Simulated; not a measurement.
# Tl: a single-point run

The task is a single-point run on Tl. The structure is shown as the input types it.

Program: an electronic-structure code. Level of theory: Kohn-Sham DFT, with the functional, basis and potentials that each input names (as first typed). These are calculated values, not measurements.

## 1. The structure to begin with

Symmetry: P6_3/mmc, No. 194, hexagonal system. The conventional cell has a = 3.456 Å, b = 3.456 Å, c = 5.525 Å, α = 90.00°, β = 90.00°, γ = 120.00°. Tl (site symmetry -6m2) is surrounded by 12 Tl at 3.41 to 3.46 Å.

Coordinates:

```
Tl
1.0
     3.45600    0.00000    0.00000
    -1.72800    2.99298    0.00000
     0.00000    0.00000    5.52500
Tl
2
Direct
  0.33333 0.66667 0.25000
  0.66667 0.33333 0.75000
```

## 2. The run

File input.yaml:

```yaml
crystal:
  lattice:
    - [3.4559983565, 0.0, 0.0]
    - [-1.7279991783, 2.9929823722, 0.0]
    - [0.0, 0.0, 5.525]
  atoms:
    - { symbol: Tl, position: [0.3333333333, 0.6666666667, 0.25] }
    - { symbol: Tl, position: [0.6666666667, 0.3333333333, 0.75] }
kpoints:
  mp_grid: { grid: [11, 11, 6] }
  band_path:
    path:
      - [0.0, 0.0, 0.0]
      - [0.5, 0.0, 0.0]
      - [0.3333333333, 0.3333333333, 0.0]
      - [0.0, 0.0, 0.0]
      - [0.0, 0.0, 0.5]
      - [0.5, 0.0, 0.5]
      - [0.3333333333, 0.3333333333, 0.5]
      - [0.0, 0.0, 0.5]
      - [0.5, 0.0, 0.5]
    npoints: 5
scf:
  occupations: { method: fermi_dirac, width: 0.05 }
  max_iter: 60
hamiltonian:
  xc: pbesol
  pseudopotentials: { kind: all_electron, lapw: { basis_error: 0.0005 } }
  hubbard: { sites: [{ species: Tl, l: f, u_eff: 30.0 }] }
output:
  forces: true
  stress: true
  eigenvalues: true
```

Run with:

```console
dft run input.yaml --threads 1 --pin off --max-ram 2048MiB --backend cpu --events-out ev --progress --plain --runs-dir out
```

What happens when this is run?

This run ends as converged, with warnings (filled band counts differ across k points). That alone doesn't make the input a sound one.

In the input, hamiltonian.hubbard.sites is [{species: Tl, l: f, u_eff: 30.0}]. U was placed on a shell that is absent, full or empty, where it has nothing to correct.

To check: delete hamiltonian.hubbard.sites.

Timing: of two timed runs behind this (inputs of 2 atoms), the shorter needed 32 s of wall time and the longer 39 s, on one thread of Arm Neoverse V1. The hosts were shared, so the times are rough. The program was a development build.
